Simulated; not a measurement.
The calculation used an electronic-structure code, DFT PBE, scalar-relativistic, plane waves, PAW. Settings: cutoff 420 eV, Γ-centred meshes spaced at most about 0.3 Å⁻¹, and about 0.25 Å⁻¹ or finer for metals (2π included), Gaussian smearing. Spin is collinear in cells that carry moments; the others ran without spin or lost their moments.

Each guess is relaxed in cell and atoms at zero pressure, on a coarse mesh first where it starts far from rest and then on a converged one. The steps can't lower the symmetry of the start, but it can rise. Energies are static (0 K, no zero-point motion).

Two unrelaxed guesses for Ti4Ru:

A.

```
CELL_PARAMETERS angstrom
3.68292 0.00000 0.00000
-1.84146 3.18951 0.00000
0.00000 0.00000 5.99684
ATOMIC_POSITIONS crystal
Ti 0.33333 0.66667 0.96614
Ti 0.66667 0.33333 0.96614
Ti 0.33333 0.66667 0.40735
Ti 0.66667 0.33333 0.40735
Ru 0.00000 0.00000 0.55824
```

B.

```
CELL_PARAMETERS angstrom
3.80707 0.00000 0.00000
-1.90353 3.29702 0.00000
0.00000 0.00000 6.89530
ATOMIC_POSITIONS crystal
Ti 0.33333 0.66667 0.50000
Ti 0.66667 0.33333 0.50000
Ti 0.00000 0.00000 0.68159
Ti 0.00000 0.00000 0.31841
Ru 0.00000 0.00000 0.00000
```

Question: Do they relax into the same structure? If not, which is lower?

Answer: No. A ends lower, by 0.70 eV/atom. A: P6mm at 14.1 Å³/atom → P6/mmm at 17.7 Å³/atom; B: P6/mmm at 17.3 Å³/atom → P6/mmm at 23.4 Å³/atom. Counting all near atoms (those within 1.25 times the shortest distance at each site; a plus sign parts nearer from farther groups; a slash parts the counts of unlike sites), the end of A has Ti 8, Ru 12 and the end of B has Ti 1/3+6, Ru 2. End of A. Conventional cell: a = 4.396 Å, c = 5.301 Å. Ti is surrounded by 4 Ti at 2.54–2.55 Å, 1 Ti at 2.75 Å and 3 Ru at 2.84 Å; Ru has 12 Ti at 2.84 Å. End of B. Conventional cell: a = 4.305 Å, c = 7.295 Å. Ti on a site of symmetry -6m2 has 3 Ti at 2.49 Å and 6 Ti at 2.87 Å; around Ti on a site of symmetry 6mm lie 1 Ru at 2.20 Å and 7 Ti at 2.87–2.89 Å; Ru has 2 Ti at 2.20 Å.

Ends held by symmetry can be saddle points. Neither end is the lowest form computed: that has Ti and Ru ordered on bcc sites, space group Fmmm (No. 69), is reached from a Materials Project cell and lies 0.67 eV/atom below the better end. Even the lowest of the cells shown lies +0.55 eV/atom against the elements. Another magnetic order may lie lower. Some types were kept out of the candidates beforehand, so the set may lack a known form.
